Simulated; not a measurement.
Method: DFT PBE, scalar-relativistic, plane waves, PAW. All cells share a 420 eV cutoff and Γ-centred k meshes spaced at most about 0.3 Å⁻¹ (about 0.25 or finer for metals, 2π included). No spin polarisation.

Temperature and zero-point effects are left out.

Two forms of SiMo₃ were relaxed alike.

A. Space group P4/mmm (No. 123), tetragonal, a = 3.253 Å, c = 5.685 Å. Si is surrounded by 8 Mo at 2.66 Å, 2 Mo at 2.84 Å and 4 Si at 3.25 Å; Mo on a site of symmetry 4mm is surrounded by 4 Si at 2.66 Å, 5 Mo at 2.67–2.75 Å, 1 Mo at 3.01 Å and 4 Mo at 3.25 Å; Mo on a site of symmetry 4/mmm has 8 Mo at 2.75 Å, 2 Si at 2.84 Å and 4 Mo at 3.25 Å.

B. Space group P6_3/mmc (No. 194), hexagonal, a = 5.422 Å, c = 4.707 Å. Si has 12 Mo at 2.71–2.82 Å; Mo has 8 Mo at 2.70–2.83 Å and 4 Si at 2.71–2.82 Å.

Problem. Which would you expect to be lower, and how large is the difference?

Solution. B is lower, by 23 meV/atom. A has space group P4/mmm (No. 123), 15.0 Å³/atom and no gap on its mesh; B has the Ni3Sn (D0_19) type, space group P6_3/mmc (No. 194), 15.0 Å³/atom and no gap. Counting Mo atoms around Si (those within 1.25 times the shortest such distance or 1.15 times the sum of covalent radii), A has Si 10 and B has Si 12. Both come from invented guesses. The lowest form computed isn't among them: it has the A15 type, space group Pm-3n (No. 223), 14.8 Å³/atom, is reached from a cell as deposited in COD and lies 232 meV/atom below the best shown.

For metals, differences of a few meV/atom aren't resolved. Cells relaxed within their symmetry can be saddle points. Some structure types and database cells were kept out of the candidates from the start, so a known form may be missing.

The preference for B over A is modest beside the gap separating both from the A15 form, so neither is a serious candidate for the ground state. That agrees with experiment, where Mo₃Si is a well-known A15 compound. Packing density doesn't decide between A and B, since their volumes per atom are equal. B does surround Si more fully with Mo, whereas A stacks whole Si layers between Mo layers in a compressed bcc-like arrangement; the extra Si p–Mo d mixing probably favours B.

The number of Mo neighbours can't be the whole explanation, however, because Si in A15 also has 12, arranged as a distorted icosahedron rather than the close-packed polyhedron of B. What A15 adds is chains of closely spaced Mo atoms within a tetrahedrally close-packed framework. This suggests that strong Mo–Mo d bonding, favoured by a roughly half-filled d shell, accounts for much of its advantage. Total energies alone don't separate this contribution from that of the Si–Mo bonds.
